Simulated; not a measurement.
# Cu3Pt (Pm-3m): equation of state

Aim: energy against volume of Cu3Pt in PBEsol, for its equilibrium volume and stiffness.

Everything below comes from runs of the program. Logs are shortened: lines on timing, memory, paths and dates and some standing lists are left out, and cuts for length are marked.

## (1) The crystal as given

The structure is cubic, space group Pm-3m (No. 221). Conventional cell: a = 3.710 Å, b = 3.710 Å, c = 3.710 Å, α = 90.00°, β = 90.00°, γ = 90.00°. Around Pt (site symmetry m-3m) lie 12 Cu at 2.62 Å. Cu (site symmetry 4/mmm) is surrounded by 4 Pt at 2.62 Å and 8 Cu at 2.62 Å.

## (2) Single point, PBEsol, 12.00 Å³/atom (volume scaled by 0.94)

input.yaml

```yaml
crystal:
  lattice:
    - [3.6342644633, 0.0, 0.0]
    - [0.0, 3.6342644633, 0.0]
    - [0.0, 0.0, 3.6342644633]
  atoms:
    - { symbol: Pt, position: [0.0, 0.0, 0.0] }
    - { symbol: Cu, position: [0.5, 0.5, 0.0] }
    - { symbol: Cu, position: [0.5, 0.0, 0.5] }
    - { symbol: Cu, position: [0.0, 0.5, 0.5] }
hamiltonian:
  xc: pbesol
  pseudopotentials: { kind: paw }
kpoints:
  mp_grid: { grid: [7, 7, 7] }
scf:
  occupations: { method: fermi_dirac, width: 0.05 }
output:
  forces: true
  stress: true
  eigenvalues: true
```

Potentials or basis: built-in PAW.

Run with:

```
$ dft run input.yaml --threads 2 --pin off --max-ram 5632MiB --backend cpu --events-out ev --progress --plain --runs-dir out
```

Standard output:

```text
Warning: RAYON_NUM_THREADS=2 ignored (pool sized by the plan → 2); use --threads N
Engine: dft, aarch64-unknown-linux-gnu
Pseudopotentials: kind: paw
Pseudopotential: Pt, paw, valence charge 18, recommended cutoff 420 eV (normal), Pt.paw
Pseudopotential: Cu, paw, valence charge 19, recommended cutoff 420 eV (normal), Cu.paw
Functional definition: PBEsol
  exchange = pbesol_x
  correlation = pbesol_c
Crystal: 4 atoms, lattice volume = 48.001 Å³
Basis set: ecut = 420 eV, 925 PW (Γ), exchange–correlation on 50×50×50 points (8 copies of the dense FFT grid, shifted against one another)
Bands: 45, of which v1, the nominal top of the filled ones, is band 38 counted from 1 (37 counted from 0)
Symmetry: 48 space group operations
Space group: Pm-3m (ITA 221), of the structure as read, at distance tolerance 3.6e-5 Å
k-points: 20 of 343
Non-local potential: Pt, projectors of the file, l = 0: 3, l = 1: 2, l = 2: 2, l = 3: 1
Non-local potential: Cu, projectors of the file, l = 0: 3, l = 1: 2, l = 2: 3, l = 3: 1
PAW form: soft (Blöchl's): semilocal exchange-correlation on the pseudo side does not see the compensation charge
PAW frozen core: Pt, regenerated for the run's functional, and the local potential with it (the file was generated under x = pbe(κ = 0.804, μ = 0.2195149727645171), c = pbe(β = 0.06672455060314922))
PAW frozen core: Cu, regenerated for the run's functional, and the local potential with it (the file was generated under x = pbe(κ = 0.804, μ = 0.2195149727645171), c = pbe(β = 0.06672455060314922))
PAW one-centre angular grid: Pt, 590 points (default); XC on 64 Gauss nodes
PAW one-centre angular grid: Cu, 590 points (default); XC on 64 Gauss nodes
Initial density: superposition of atomic densities (neutral atoms: chi_scale 0, normalization atom), corrected by the library's trained network
Initial wavefunctions: pseudopotential atomic-orbital guess
Functional: x = pbesol(κ = 0.804, μ = 0.12345679012345678), c = pbesol(β = 0.046)
SCF iter   1: F=—  HF=-32150.644445 eV  |F-HF|=—  |Δ(HF+E_count)|=         —  Δρ=1.95e-2  dr2=9.98e-2  ethr=1.77e-3  ⟨swp⟩=6.1  Hψ=2990  notcnv=0  defer=5
preconditioner: auto → Kerker (q_TF=auto, 2.939 Å⁻¹)  [metal: Δε(μ)=0.063 eV  Ē_g=10.202 eV  σ=0.050 eV  W_gap=0.30  n_scr=18 (ndim 8)  ℏωp=35.1 eV  f_vac=0.000  D(μ)=2.27/eV (n_scr^D=18)]
SCF iter   2: F=—  HF=-32150.626286 eV  |F-HF|=—  |Δ(HF+E_count)|=   1.82e-2  Δρ=2.78e-3  dr2=2.18e-3  ethr=1.33e-4  ⟨swp⟩=2.0  Hψ=1509  notcnv=0  defer=38
SCF iter   3: F=—  HF=-32150.625332 eV  |F-HF|=—  |Δ(HF+E_count)|=   9.54e-4  Δρ=2.29e-3  dr2=1.66e-3  ethr=2.90e-6  ⟨swp⟩=3.0  Hψ=1500  notcnv=0  defer=38
SCF iter   4: F=—  HF=-32150.624758 eV  |F-HF|=—  |Δ(HF+E_count)|=   5.74e-4  Δρ=2.29e-4  dr2=1.47e-5  ethr=2.22e-6  ⟨swp⟩=2.1  Hψ=1097  notcnv=0  defer=38
SCF iter   5: F=—  HF=-32150.624806 eV  |F-HF|=—  |Δ(HF+E_count)|=   4.80e-5  Δρ=8.05e-5  dr2=1.54e-6  ethr=1.97e-8  ⟨swp⟩=2.0  Hψ=1612  notcnv=0  defer=38
SCF iter   6: F=—  HF=-32150.624807 eV  |F-HF|=—  |Δ(HF+E_count)|=   1.87e-7  Δρ=2.06e-5  dr2=1.74e-7  ethr=2.05e-9  ⟨swp⟩=1.0  Hψ=862  notcnv=0  defer=38
SCF iter   7: F=-32150.624807 eV  HF=-32150.624807 eV  |F-HF|=4.95e-9  |Δ(HF+E_count)|=   1.87e-8  Δρ=5.51e-6  dr2=1.57e-8  ethr=1.33e-10  ⟨swp⟩=7.9  Hψ=3374  notcnv=0
SCF 1 converged in 7 iterations: F = -32150.624807 eV  dr2 = 1.57e-8
SCF converged after 7 iterations
Free energy (F): -32150.624807 eV
Harris-Foulkes:  -32150.624807 eV  (|F-HF|=4.95e-9)
Internal energy: -32150.605936 eV  (E = F + TS)
E sigma→0 (E₀):  -32150.615371 eV
Entropy (-TS):   -0.018871 eV (-4.718 meV/atom)
Fermi energy:    19.509126 eV
--- Per-component energies (eV) ---
  E_band       = -1099.388758
  E_kinetic    = 1543.215455
  E_local      = -13413.933533  (includes V_loc(G=0)·N_el)
  E_nonlocal   = 1379.424913
  E_hartree    = 5842.196025
  E_xc         = -529.863502
  E_vxc        = -651.824004  (∫ρ·V_xc dr)
  E_paw        = -14196.167024  (= ΣΔE_a)
  E_vpaw       = -1640.670736  (= ΣTr[D̂ρ^β])
  E_aug_tail   = 0.000905  (compensation charges beyond the density's cutoff)
  E_ewald      = -12776.384762
  E_core_change = 0.905588  (= ΣΔE_core)
  E_smearing   = -0.018871  (= −TS)
  E_closure    = 0.000000  (closes the sum)
  Σ components = -32150.624807   (vs F -32150.624807, Δ=0.00e0)
--- Forces (eV/Å), atoms counted from 1 ---
  atom   1  Pt    -0.00000000     0.00000000    -0.00000000
  atom   2  Cu     0.00000000     0.00000000     0.00000000
  atom   3  Cu     0.00000000    -0.00000000     0.00000000
  atom   4  Cu     0.00000000    -0.00000000    -0.00000000
  max |Σ_I F_I| component: 2.24e-28 eV/Å
--- Stress (GPa, compression-positive) ---
        5.998688      -0.000000       0.000000
       -0.000000       5.998688       0.000000
        0.000000      -0.000000       5.998688
  P = ⅓ Tr σ = 5.9987 GPa (59.987 kbar)
--- Band table (eV; the first three rows and the last of 20) ---
  k-point 0: bands = ["-92.5035", "-92.4904", "-92.4904", "-78.5867", "-50.0614", "-50.0614", "-50.0614", "-50.0181", "-50.0181", "-50.0181", "-49.9917", "-49.9917", "-49.9917", "-32.7926", "-32.7926", "-32.7926", "9.6831", "13.5649", "13.5649", "14.5171", "14.5171", "14.5171", "14.7718", "16.6103", "16.6103", "16.6103", "17.6053", "17.6053", "18.1057", "18.2575", "18.2575", "18.2575", "18.8323", "18.8323", "19.4381", "19.4381", "19.4381", "21.2385", "21.2385", "21.2385", "27.0362", "28.9158", "28.9158", "31.3354", "31.3354"]
  k-point 1: bands = ["-92.5029", "-92.4910", "-92.4904", "-78.5867", "-50.0595", "-50.0595", "-50.0581", "-50.0186", "-50.0186", "-50.0182", "-49.9952", "-49.9931", "-49.9931", "-32.7948", "-32.7926", "-32.7926", "9.9506", "13.6864", "13.6926", "14.5962", "14.6133", "14.6133", "14.8444", "16.5187", "16.6804", "16.6804", "17.5277", "17.6301", "17.9463", "17.9463", "18.0321", "18.2577", "18.6385", "18.7370", "18.8717", "18.8717", "19.4276", "20.1668", "22.1734", "22.1734", "27.5202", "28.6015", "29.9760", "31.2220", "31.2220"]
  k-point 2: bands = ["-92.5013", "-92.4925", "-92.4904", "-78.5866", "-50.0545", "-50.0545", "-50.0485", "-50.0203", "-50.0203", "-50.0184", "-50.0050", "-49.9964", "-49.9964", "-32.7998", "-32.7927", "-32.7927", "10.7161", "13.8157", "14.0179", "14.8102", "14.8976", "14.8976", "15.0822", "16.2757", "16.8869", "16.8869", "17.1435", "17.1435", "17.3190", "17.6757", "17.8182", "17.9088", "18.2423", "18.2423", "18.2581", "18.5371", "18.7013", "19.4054", "23.8463", "23.8463", "27.8459", "27.9868", "29.9092", "29.9092", "30.7091"]
  k-point 19: bands = ["-92.4952", "-92.4945", "-92.4945", "-78.5863", "-50.0809", "-50.0519", "-50.0517", "-50.0517", "-49.9984", "-49.9984", "-49.9951", "-49.9947", "-49.9947", "-32.8005", "-32.8002", "-32.8002", "13.4829", "13.6038", "13.6038", "14.3219", "16.2300", "16.2300", "16.4955", "16.6257", "16.6257", "16.6460", "16.6460", "16.7212", "17.5346", "17.6161", "17.6161", "18.0592", "18.1209", "18.4564", "18.4564", "18.7217", "18.7217", "19.7114", "19.8744", "19.8744", "24.0361", "25.4589", "25.4589", "26.1758", "37.8982"]
```

Wall time 1.4 s (2 threads of Arm Neoverse V2, shared host); peak memory 0.34 GiB.

What came out:

```
Free energy            : -32150.6248 eV
Pressure               : 6.0 GPa
Band gap on the k mesh : none (metal or under the smearing width)
```

Caveat: the PAW data sets come from PBE, with cores solved anew for the run's functional, which leaves a small shift of forces and pressure.

## (3) Single point, PBEsol, 12.26 Å³/atom (volume scaled by 0.96)

input.yaml: that of step 2 with these lines changed.

```diff
@@ -2,5 +2,5 @@
   lattice:
-    - [3.6342644633, 0.0, 0.0]
-    - [0.0, 3.6342644633, 0.0]
-    - [0.0, 0.0, 3.6342644633]
+    - [3.6598587183, 0.0, 0.0]
+    - [0.0, 3.6598587183, 0.0]
+    - [0.0, 0.0, 3.6598587183]
   atoms:
```

Potentials or basis: built-in PAW.

Run with:

```
$ dft run input.yaml --threads 2 --pin off --max-ram 5632MiB --backend cpu --events-out ev --progress --plain --runs-dir out
```

It took 1.4 s on 2 threads of Arm Neoverse V2, shared host; peak memory 0.34 GiB.

Results (log left out):

| Quantity | Value |
| --- | --- |
| Free energy | -32150.6482 eV |
| Pressure | 1.4 GPa |
| Band gap on the k mesh | none (metal or under the smearing width) |

Caveat: the PAW data sets come from PBE, with cores solved anew for the run's functional, which leaves a small shift of forces and pressure.

## (4) Single point, PBEsol, 12.51 Å³/atom (volume scaled by 0.98)

input.yaml: that of step 3 with these lines changed.

```diff
@@ -2,5 +2,5 @@
   lattice:
-    - [3.6598587183, 0.0, 0.0]
-    - [0.0, 3.6598587183, 0.0]
-    - [0.0, 0.0, 3.6598587183]
+    - [3.6850999209, 0.0, 0.0]
+    - [0.0, 3.6850999209, 0.0]
+    - [0.0, 0.0, 3.6850999209]
   atoms:
@@ -21 +21,5 @@
   eigenvalues: true
+  write_density: true
+  write_potential: true
+  elf: true
+  volumetric_format: npy
```

Run with:

```
$ dft run input.yaml --threads 2 --pin off --max-ram 5632MiB --backend cpu --events-out ev --progress --plain --runs-dir out
```

Run time: 1.9 s. Hardware: 2 threads of Arm Neoverse V2, shared host; peak memory 0.34 GiB.

It converged, with:

```yaml
Free_energy: -32150.6443 eV
Pressure: -2.6 GPa
Band_gap_on_the_k_mesh: none (metal or under the smearing width)
```

Caveat: the PAW data sets come from PBE, with cores solved anew for the run's functional, which leaves a small shift of forces and pressure.

## (5) Single point, PBEsol, 12.77 Å³/atom

input.yaml: that of step 4 with these lines changed.

```diff
@@ -2,5 +2,5 @@
   lattice:
-    - [3.6850999209, 0.0, 0.0]
-    - [0.0, 3.6850999209, 0.0]
-    - [0.0, 0.0, 3.6850999209]
+    - [3.71, 0.0, 0.0]
+    - [0.0, 3.71, 0.0]
+    - [0.0, 0.0, 3.71]
   atoms:
@@ -21,5 +21 @@
   eigenvalues: true
-  write_density: true
-  write_potential: true
-  elf: true
-  volumetric_format: npy
```

Run with:

```
$ dft run input.yaml --threads 2 --pin off --max-ram 5632MiB --backend cpu --events-out ev --progress --plain --runs-dir out
```

It took 1.5 s on 2 threads of Arm Neoverse V2, shared host; peak memory 0.34 GiB.

The run converged. Its results:

```
Free energy            : -32150.6164 eV
Pressure               : -6.1 GPa
Band gap on the k mesh : none (metal or under the smearing width)
```

Caveat: the PAW data sets come from PBE, with cores solved anew for the run's functional, which leaves a small shift of forces and pressure.

## (6) Single point, PBEsol, 13.02 Å³/atom (volume scaled by 1.02)

input.yaml: that of step 5 with these lines changed.

```diff
@@ -2,5 +2,5 @@
   lattice:
-    - [3.71, 0.0, 0.0]
-    - [0.0, 3.71, 0.0]
-    - [0.0, 0.0, 3.71]
+    - [3.7345702525, 0.0, 0.0]
+    - [0.0, 3.7345702525, 0.0]
+    - [0.0, 0.0, 3.7345702525]
   atoms:
```

Potentials or basis: built-in PAW.

Run with:

```
$ dft run input.yaml --threads 2 --pin off --max-ram 5632MiB --backend cpu --events-out ev --progress --plain --runs-dir out
```

It took 1.5 s on 2 threads of Arm Neoverse V2, shared host; peak memory 0.34 GiB.

It converged, with:

```
Free energy            : -32150.5673 eV
Pressure               : -9.2 GPa
Band gap on the k mesh : none (metal or under the smearing width)
```

Caveat: the PAW data sets come from PBE, with cores solved anew for the run's functional, which leaves a small shift of forces and pressure.

## (7) Single point, PBEsol, 13.28 Å³/atom (volume scaled by 1.04)

input.yaml: that of step 6 with these lines changed.

```diff
@@ -2,5 +2,5 @@
   lattice:
-    - [3.7345702525, 0.0, 0.0]
-    - [0.0, 3.7345702525, 0.0]
-    - [0.0, 0.0, 3.7345702525]
+    - [3.7588213882, 0.0, 0.0]
+    - [0.0, 3.7588213882, 0.0]
+    - [0.0, 0.0, 3.7588213882]
   atoms:
```

Run with:

```
$ dft run input.yaml --threads 2 --pin off --max-ram 5632MiB --backend cpu --events-out ev --progress --plain --runs-dir out
```

Run time: 1.5 s. Hardware: 2 threads of Arm Neoverse V2, shared host; peak memory 0.35 GiB.

It converged, with:

* Free energy: -32150.4996 eV
* Pressure: -12.0 GPa
* Band gap on the k mesh: none (metal or under the smearing width)

Caveat: the PAW data sets come from PBE, with cores solved anew for the run's functional, which leaves a small shift of forces and pressure.

## (8) Single point, PBEsol, 13.53 Å³/atom (volume scaled by 1.06)

input.yaml: that of step 7 with these lines changed.

```diff
@@ -2,5 +2,5 @@
   lattice:
-    - [3.7588213882, 0.0, 0.0]
-    - [0.0, 3.7588213882, 0.0]
-    - [0.0, 0.0, 3.7588213882]
+    - [3.7827635712, 0.0, 0.0]
+    - [0.0, 3.7827635712, 0.0]
+    - [0.0, 0.0, 3.7827635712]
   atoms:
```

Run with:

```
$ dft run input.yaml --threads 2 --pin off --max-ram 5632MiB --backend cpu --events-out ev --progress --plain --runs-dir out
```

Run time: 1.5 s. Hardware: 2 threads of Arm Neoverse V2, shared host; peak memory 0.35 GiB.

Results (log left out):

```
Free energy            : -32150.4154 eV
Pressure               : -14.4 GPa
Band gap on the k mesh : none (metal or under the smearing width)
```

Caveat: the PAW data sets come from PBE, with cores solved anew for the run's functional, which leaves a small shift of forces and pressure.

## (9) Equation of state, PBEsol

Potentials or basis: built-in PAW.

This step only gathers the single runs of the series.

What came out:

- Equilibrium volume: 12.34 Å³/atom
- Bulk modulus: 198 GPa
- Pressure derivative of the bulk modulus: 5.1

Energy against volume, from the lowest point:
| volume (Å³/atom) | energy (meV/atom) |
| --- | --- |
| 12.000 | 5.85 |
| 12.256 | 0.00 |
| 12.511 | 0.97 |
| 12.766 | 7.94 |
| 13.022 | 20.23 |
| 13.277 | 37.17 |
| 13.532 | 58.20 |
